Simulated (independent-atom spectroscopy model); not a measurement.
## X-ray fluorescence of AgRhO₂

Material: AgRhO₂, density 7.559 g/cm³ (from a DFT-relaxed cell). Calculated with the Sherman equation for a thick sample under monochromatic light: primary fluorescence only, ideal detector. Only a fixed set of main lines is modelled (Kα, Kβ; from Sc Lℓ, Lη, Lα, Lβ1-4,6,15, Lγ1-3; from Gd Mα and Mβ, which are rough), and Siegbahn partners within 80 eV are merged at their weighted mean. Lines under 1 keV or 0.3 % are left out.

Conditions: 22.163 keV photons, incidence 30°, take-off 60° from the surface.

```
energy (keV)  assignment  relative intensity  depth (μm)
       2.377       Rh Lℓ                 1.6         1.4
       2.519       Rh Lη                0.52         1.6
       2.634       Ag Lℓ                 2.8         1.8
       2.696    Rh Lα1,2                59.7         1.9
       2.806       Ag Lη                0.94         2.1
       2.834      Rh Lβ1                22.7         2.2
       2.906    Rh Lβ3,4                15.7         2.3
       2.923      Rh Lβ6                0.50         2.3
       2.984    Ag Lα1,2               100.0         2.4
       3.001   Rh Lβ2,15                 5.2         2.5
       3.144      Rh Lγ1                 1.0         1.4
       3.151      Ag Lβ1                16.9         1.1
       3.223    Ag Lβ3,4                11.3         1.2
       3.256      Ag Lβ6                0.35         1.2
       3.348   Ag Lβ2,15                 4.9         1.3
       3.364    Rh Lγ2,3                 1.1        0.91
       3.520      Ag Lγ1                 1.3        0.94
       3.747    Ag Lγ2,3                 1.6        0.95
```

The depth is the 1/e sampling depth of each line in this geometry.

Task: How do the shares of the listed intensity compare with the atomic fractions?

Result: Ag: 56.5 % of the intensity, 25.0 % of the atoms; Rh: 43.5 % of the intensity, 25.0 % of the atoms. Excitation, fluorescence yield and absorption in the matrix differ from line to line. No peak is listed for O (not excited, outside the range or under the cut).
